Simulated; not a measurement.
## Straining TiAu

Method: DFT PBEsol, scalar-relativistic, plane waves, PAW. Run with 420 eV cutoff, 14×14×14 k-mesh, Gaussian smearing of 0.10 eV, no spin polarisation.

The relaxed crystal:

```yaml
crystal:
  lattice:
    - [3.21784, 0.00000, 0.00000]
    - [0.00000, 3.21784, 0.00000]
    - [0.00000, 0.00000, 3.21784]
  atoms:
    - { symbol: Ti, position: [0.50000, 0.50000, 0.50000] }
    - { symbol: Au, position: [0.00000, 0.00000, 0.00000] }
```

Deformation: c alone is stretched, the rest of the cell is held and the atoms relax, all within the symmetry that the strain leaves. Energies are extrapolated to zero smearing. Stress is positive in compression, on the Cartesian axes of the cell above.

Spin–orbit coupling is left out, which can shift energies with elements as heavy as these.

| strain (%) | ΔE (meV/atom) | a (Å) | b (Å) | c (Å) | σxx (GPa) | σyy (GPa) | σzz (GPa) |
| --- | --- | --- | --- | --- | --- | --- | --- |
| -6.0 | 29.4 | 3.218 | 3.218 | 3.025 | 11.82 | 11.82 | 10.18 |
| -4.0 | ? | 3.218 | 3.218 | 3.089 | ? | ? | ? |
| -2.0 | 3.0 | 3.218 | 3.218 | 3.153 | 3.54 | 3.54 | 3.01 |
| +0.0 | 0.0 | 3.218 | 3.218 | 3.218 | 0.00 | 0.00 | 0.00 |
| +2.0 | ? | 3.218 | 3.218 | 3.282 | ? | ? | ? |
| +4.0 | 11.9 | 3.218 | 3.218 | 3.347 | -5.99 | -5.99 | -5.38 |
| +6.0 | 25.7 | 3.218 | 3.218 | 3.411 | -8.61 | -8.61 | -7.55 |

Problem. Fill in the row at -4.0 %.

Solution. ΔE 12.6 meV/atom; σxx 7.48 GPa; σyy 7.48 GPa; σzz 6.33 GPa.

Problem. Fill in the row at +2.0 %.

Solution. ΔE 3.1 meV/atom; σxx -3.16 GPa; σyy -3.16 GPa; σzz -2.82 GPa.

Cost: 7 of the runs behind this (PBEsol single point; inputs of 2 atoms) took 3.3 to 7.1 s of wall time each (median 7 s), on one thread (processor not recorded). The program was a development build.
